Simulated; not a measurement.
Level of theory: DFT PBE, scalar-relativistic, plane waves, PAW. All cells share a 420 eV cutoff and Γ-centred k meshes spaced at most about 0.3 Å⁻¹ (about 0.25 or finer for metals, 2π included). No spin polarisation.

All energies are static (0 K, no zero-point motion).

Question: Which of these relaxed structures of Y2Cl3 is the lowest in energy?
A. Space group C2/m (No. 12), monoclinic, a = 15.989 Å, b = 3.852 Å, c = 10.435 Å, β = 120.5°. Y on its first site has 5 Cl at 2.72–2.83 Å; around Y on its second site lie 4 Cl at 2.75–2.78 Å; Cl on its first site is surrounded by 3 Y at 2.72–2.75 Å; Cl on its second site has 3 Y at 2.74–2.78 Å; 1 more site not described.
B. Space group I4/mmm (No. 139), tetragonal, a = 3.445 Å, c = 20.621 Å. Around Y lie 4 Cl at 2.83 Å, 4 Cl at 3.03 Å and 5 Y at 3.44–3.59 Å; Cl on a site of symmetry 4/mmm is surrounded by 8 Y at 3.03 Å, 2 Cl at 3.24 Å and 4 Cl at 3.44 Å; around Cl on a site of symmetry 4mm lie 4 Y at 2.83 Å, 1 Cl at 3.24 Å and 4 Cl at 3.44 Å.
C. Space group P6_3/mmc (No. 194), hexagonal, a = 3.573 Å, c = 23.145 Å. Y has 3 Cl at 2.73 Å and 3 Cl at 2.89 Å; Cl on a site of symmetry -6m2 has 6 Y at 2.89 Å; Cl on a site of symmetry 3m is surrounded by 3 Y at 2.73 Å.

Answer: A. The next of these, C, lies 232 meV/atom higher. Counting Cl atoms around Y (those within 1.25 times the shortest such distance or 1.15 times the sum of covalent radii; a slash parts the counts of unlike sites): A has Y 4/5; C has Y 6; B has Y 8. Origin: A, reached from a Materials Project cell; B and C, invented.

No dispersion correction is applied, so the spacing and binding between layers, chains or molecules are poorly described (P6_3/mmc, I4/mmm), and this can change margins and order among such cells. In I4/mmm an odd number of electrons in the primitive cell allows no gap without spin; a larger cell or a magnetic state could open one. A magnetic state wasn't ruled out in cells without spin, among them I4/mmm. Cells relaxed within their symmetry can be saddle points. Some types were kept out of the candidates beforehand, so the set may lack a known form.
